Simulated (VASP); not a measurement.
Wanted: the native input for a VASP 6.6.1 run.

```
Task                   : band structure
Functional             : PBE
Potentials or basis    : VASP PAW PBE potentials, release 64 (Mo_sv, Se)
Cutoff                 : 520 eV
k mesh                 : 7 × 7 × 7
Occupations            : fermi-dirac, width 0.05 eV
Spin                   : no spin polarisation
Further INCAR settings : ALGO = Fast; EDIFF = 1e-06; NBANDS = 20
```

The structure of MoSe2 lies in POSCAR:

```
MoSe2
1.0
    1.6600684646      0.9584409749      6.8597863850
   -1.6600684646      0.9584409749      6.8597863850
    0.0000000000     -1.9168819498      6.8597863850
Mo Se
1 2
Direct
    0.6667599600      0.6667599600      0.6667599600
    0.2530624500      0.2530624500      0.2530624500
    0.4138445900      0.4138445900      0.4138445900
```

Measurements of this composition are mostly on another form, of space group No. 194.

One way to write it, as run:

INCAR

```
PREC     = Accurate       # precision mode
ENCUT    = 520            # plane-wave cutoff, eV
EDIFF    = 1E-6           # SCF threshold, eV
ISMEAR   = -1             # smearing method
SIGMA    = 0.05           # smearing width, eV
LREAL    = False          # projectors in reciprocal space
LASPH    = True           # aspherical terms in the spheres
NELM     = 100            # most SCF steps
ALGO     = Fast           # electronic algorithm
ISIF     = 2              # what is computed and relaxed
LWAVE    = False          # write WAVECAR
LCHARG   = False          # write CHGCAR
LMAXMIX  = 4              # l up to which the mixer works
GGA      = PE             # functional
NBANDS   = 20             # bands
```

KPOINTS

```
regular mesh
0
Gamma
  7 7 7
```

KPOINTS_OPT

```
path GLB1,BZGX,QFP1Z,LP
15
line-mode
reciprocal
 0.0000000000  0.0000000000  0.0000000000  G
 0.5000000000  0.0000000000  0.0000000000  L

 0.5000000000  0.0000000000  0.0000000000  L
 0.5000000000  0.1796808914 -0.1796808914  B1

 0.8203191086  0.5000000000  0.1796808914  B
 0.5000000000  0.5000000000  0.5000000000  Z

 0.5000000000  0.5000000000  0.5000000000  Z
 0.0000000000  0.0000000000  0.0000000000  G

 0.0000000000  0.0000000000  0.0000000000  G
 0.3398404457  0.0000000000 -0.3398404457  X

 0.6601595543  0.3398404457  0.0000000000  Q
 0.5000000000  0.5000000000  0.0000000000  F

 0.5000000000  0.5000000000  0.0000000000  F
 0.6601595543  0.6601595543  0.1796808914  P1

 0.6601595543  0.6601595543  0.1796808914  P1
 0.5000000000  0.5000000000  0.5000000000  Z

 0.5000000000  0.0000000000  0.0000000000  L
 0.8203191086  0.3398404457  0.3398404457  P
```

Potentials or basis: VASP PAW PBE potentials, release 64 (Mo_sv, Se).

Command:

```sh
$ cat potpaw_PBE.64/Mo_sv/POTCAR potpaw_PBE.64/Se/POTCAR > POTCAR
$ mpirun -np 1 vasp_std > vasp.out
```

Results of the run:

| Item | Value |
| --- | --- |
| Pressure | 1.6 GPa |
| Largest force | 0.254 eV/Å |
| Band gap on the k mesh | 1.26 eV, indirect (least direct gap 1.77 eV) |
| Band gap along the path | 1.12 eV, indirect (least direct gap 1.43 eV) |

Caveat: the mesh misses the band edges, which the band path finds closer together.

Wall time 4.4 min on 1 thread of Intel(R) Xeon(R) 6975P-C (Granite Rapids), with other jobs on the host, peak memory 0.4 GiB.
